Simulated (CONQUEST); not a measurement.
## Sr3SnO under changes of volume

One of the cells (26.844 Å³/atom); the others are scaled copies at fixed shape and fractional positions:

```
CELL_PARAMETERS angstrom
5.12000 0.00000 0.00000
0.00000 5.12000 0.00000
0.00000 0.00000 5.12000
ATOMIC_POSITIONS crystal
Sn 0.00000 0.00000 0.00000
Sr 0.00000 0.50000 0.50000
Sr 0.50000 0.00000 0.50000
Sr 0.50000 0.50000 0.00000
O 0.50000 0.50000 0.50000
```

* Program: CONQUEST 1.3
* Functional: LDA
* Potentials or basis: PseudoDojo NC LDA, DZP, grid of 60 × 60 × 60 points
* k mesh: 5 × 5 × 5
* Occupations: fermi-dirac, width 0.05 eV
* Spin: no spin polarisation

| volume (Å³/atom) | energy over the lowest point (meV/atom) | pressure (GPa) |
| --- | --- | --- |
| 25.233 | 1.58 | 1.0 |
| 25.770 | 0.00 | -0.2 |
| 26.307 | 2.69 | -1.4 |
| 26.844 | 8.75 | -2.3 |
| 27.380 | 17.91 | -3.1 |
| 27.917 | 29.32 | -3.6 |
| 28.454 | ? | ? |

**Question.** What does the run at 28.454 Å³/atom give?

**Answer.** Energy over the lowest point 42.84 meV/atom; pressure -4.4 GPa.

Worked out: A Birch-Murnaghan fit of order 3 (a polynomial in V^(-2/3)) to the other rows has its minimum at 25.69 Å³/atom with B0 = V·E''(V) = 62 GPa (rough, since the energies scatter). It gives 42.75 meV/atom at 28.454 Å³/atom, against the run's 42.84, and -dE/dV = -4.3 GPa, against -4.4.

Energies are extrapolated to zero smearing.

Caveats: the basis of atomic orbitals isn't converged, which shifts pressures, moduli and gaps.

Cost: 7 timed runs behind this (LDA equation of state) took 2.6 to 2.9 min of wall time each (median 2.9 min), on one thread of Intel Xeon Platinum 8259CL (Skylake/Cascade Lake). Launch command: `Conquest`. The hosts were shared with other jobs.
